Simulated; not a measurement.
The system is BaSi2.

```
CELL_PARAMETERS angstrom
4.06203 0.00000 0.00000
-2.03101 3.51782 0.00000
0.00000 0.00000 5.40911
ATOMIC_POSITIONS crystal
Ba 0.00000 0.00000 0.00000
Si 0.33333 0.66667 0.43576
Si 0.66667 0.33333 0.56424
```

The cell is a database's computed one.

| Quantity | Value |
| --- | --- |
| Program | unnamed code |
| Task | relaxation of cell and atoms |
| Functional | RPBE |
| Potentials or basis | built-in PAW |
| Cutoff | 420 eV (not typed: the program's choice for these potentials) |
| k mesh | 8 × 8 × 5 |
| Occupations | fermi-dirac, width 0.05 eV |
| Spin | no spin polarisation |

At the start: volume 25.76 Å³/atom.

Task: Where does the relaxation end?

Result: It ends after 5 steps and the volume is 26.35 Å³/atom (+2.3 %); space group P-3m1 (No. 164, to 0.05 Å).

Step by step:
| step | energy change (eV) | largest force (eV/Å) | volume (Å³) |
| --- | --- | --- | --- |
| 1 | 0.0000 | 0.0842 | 77.29 |
| 2 | -0.0062 | 0.0964 | 78.65 |
| 3 | -0.0078 | 0.0313 | 78.97 |
| 4 | -0.0080 | 0.0009 | 79.04 |
| 5 | -0.0081 | 0.0009 | 79.04 |

Final structure:
```yaml
crystal:
  lattice:
    - [4.10072, 0.00000, 0.00000]
    - [-2.05036, 3.55133, 0.00000]
    - [0.00000, 0.00000, 5.42742]
  atoms:
    - { symbol: Ba, position: [0.00000, 0.00000, 0.00000] }
    - { symbol: Si, position: [0.33333, 0.66667, 0.43309] }
    - { symbol: Si, position: [0.66667, 0.33333, 0.56691] }
```

Caveat: the plane-wave basis is chosen anew once the cell has moved, so the energies of steps on either side of that aren't comparable; the PAW data sets come from PBE, with cores solved anew for the run's functional, which leaves a small shift of forces and pressure.

Run time: the RPBE cell relaxation behind this (3 atoms in its input) needed 3.1 s of wall time on 2 threads of Intel Xeon 6975P-C (Granite Rapids), with a peak memory of 0.41 GiB. The command was `dft run input.yaml --threads 2 --pin off --max-ram 5632MiB --backend cpu --events-out ev --progress --plain --runs-dir out`. The host was shared, so the time is rough. The program was a development build.
